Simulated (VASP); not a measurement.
Wanted: the native input for a VASP 6.6.1 run.

| Property | Result |
| --- | --- |
| Task | single point |
| Functional | PBE |
| Potentials or basis | VASP PAW PBE potentials, release 64 (Al, P) |
| Cutoff | 520 eV |
| k mesh | 9 × 9 × 4 |
| Occupations | gaussian, width 0.05 eV |
| Spin | no spin polarisation |
| Dipole correction | no |
| Further INCAR settings | ALGO = Fast; EDIFF = 1e-07; NBANDS = 16 |

The structure of AlP lies in POSCAR:

```
AlP
1.0
    3.8876749364      0.0000000000      0.0000000000
   -1.9438374682      3.3668252565      0.0000000000
    0.0000000000      0.0000000000      6.3807247977
Al P
2 2
Direct
    0.3333333333      0.6666666667      0.0000436917
    0.6666666667      0.3333333333      0.5000436917
    0.3333333333      0.6666666667      0.3749563083
    0.6666666667      0.3333333333      0.8749563083
```

Measurements of this composition are mostly on another form, of space group No. 216.

One way to write it, as run:

INCAR

```
SYSTEM = AlP
PREC = Accurate
ENCUT = 520
EDIFF = 1E-7
ISMEAR = 0
SIGMA = 0.05
LREAL = .False.
LASPH = .True.
NELM = 80
ALGO = Fast
ISIF = 2
LWAVE = .False.
LCHARG = .True.
GGA = PE
LELF = .True.
LVHAR = .True.
NBANDS = 16
```

KPOINTS

```
Automatic mesh
0
Gamma
  9 9 4
  0 0 0
```

Potentials or basis: VASP PAW PBE potentials, release 64 (Al, P).

Command:

```bash
$ cat potpaw_PBE.64/Al/POTCAR potpaw_PBE.64/P/POTCAR > POTCAR
$ mpirun -np 1 vasp_std > vasp.out
```

Results of the run:

```json
{
 "Pressure": "-0.1 GPa",
 "Band gap on the k mesh": "2.00 eV, indirect (least direct gap 2.35 eV)"
}
```

Caveat: an odd mesh through Γ misses points on the zone boundary, where band edges often lie.

Run time: 36 s on 1 thread of AMD EPYC 9R45 (Zen 5), with other jobs on the host, peak memory 0.17 GiB.
